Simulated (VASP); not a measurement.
Ra under changes of volume

One of the cells (69.580 Å³/atom); the others are scaled copies at fixed shape and fractional positions:

```
Ra
1.0
    -2.59105    2.59105    2.59105
     2.59105   -2.59105    2.59105
     2.59105    2.59105   -2.59105
Ra
1
Direct
  0.00000 0.00000 0.00000
```

| Property | Result |
| --- | --- |
| Program | VASP 6.6.1 |
| Functional | PBE |
| Potentials or basis | VASP PAW PBE potentials, release 64 (Ra_sv) |
| Cutoff | 520 eV |
| k mesh | 7 × 7 × 7 |
| Occupations | fermi-dirac, width 0.05 eV |
| Spin | no spin polarisation |

```tsv
volume (Å³/atom)	energy over the lowest point (meV/atom)	pressure (GPa)
65.487	13.80	0.7
66.852	?	?
69.580	1.31	0.2
70.945	0.02	0.0
72.309	0.00	-0.1
```

Q: What does the run at 66.852 Å³/atom give?

A: Energy over the lowest point 8.08 meV/atom; pressure 0.5 GPa.

Worked out: A Birch-Murnaghan fit of order 2 (a polynomial in V^(-2/3)) to the other rows has its minimum at 71.67 Å³/atom with B0 = V·E''(V) = 7.2 GPa. It gives 8.04 meV/atom at 66.852 Å³/atom, against the run's 8.08, and -dE/dV = 0.6 GPa, against 0.5.

Energies are extrapolated to zero smearing.

Time and hardware: 5 timed runs behind this (PBE equation of state) took 32 to 38 s of wall time each (median 36 s), on one MPI rank of AMD EPYC 7R43 (Zen 3). Launch command: `mpirun -np 1 vasp_std > vasp.out`. The hosts were shared, so the times are rough.
